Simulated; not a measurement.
**Sn: stiffness from a series of strains**

```yaml
crystal:
  lattice:
    - [0.00000, 3.24560, 3.24560]
    - [3.24560, 0.00000, 3.24560]
    - [3.24560, 3.24560, 0.00000]
  atoms:
    - { symbol: Sn, position: [0.50000, 0.50000, 0.50000] }
    - { symbol: Sn, position: [0.75000, 0.75000, 0.75000] }
```

Atom numbers follow the list: Sn1, Sn2.

The cell is COD entry 9008568, as deposited and not checked against the literature; nothing was relaxed.

No spin–orbit coupling, which matters for the heavy atoms here.

All numbers below come from an electronic-structure code, DFT, PBE, all-electron LAPW, scalar-relativistic.

The runs use a Γ-centred 9×9×9 k mesh, Fermi–Dirac smearing of 0.03 eV, basis error target 0.25 meV/atom, no spin polarisation.

The strain is applied along the Cartesian axes of the cell as listed (the other components stay zero). Fractional coordinates are held (clamped ions).

σ is the change of stress from the unstrained cell, whose pressure is 3.19 GPa (positive in compression); in σ tension is positive, so slopes are stress–strain coefficients at that pressure. In a metal the k mesh adds noise.

Only quantities that a quadratic follows smoothly over the whole series are listed; rougher ones are left out.

```tsv
εzz	σzz (GPa)	σxx (GPa)
-0.0300	-2.21	-1.36
-0.0100	-0.72	-0.42
0.0000	0.00	0.00
0.0100	0.70	0.39
0.0200	1.35	0.76
0.0300	1.96	1.10
```

Task: Fit the series and read off the stiffness at zero strain.

Result: Least-squares fits y = p0 + p1 x + p2 x² to the rows give σzz (GPa): p1 = 69.7, p2 = -140; σxx (GPa): p1 = 40.9, p2 = -140. So C11 = 70 GPa and C12 = 41 GPa, which gives B = (C11 + 2 C12)/3 = 51 GPa.

Task: One run, at εzz = -0.0200, is withheld. Predict its row.

Result: The fits give -1.45, -0.88; the run gave -1.46, -0.87.

Cost: 7 timed runs behind this (inputs of 2 atoms) needed 36 to 47 s of wall time each (median 38 s), on one thread of Arm Neoverse V2 (where recorded). Launch command of the longest: `dft run input.yaml --threads 1 --pin off --max-ram 2048MiB --backend cpu --events-out ev --progress --plain --runs-dir out`. Some hosts were shared, so the times are rough. The program was a development build.
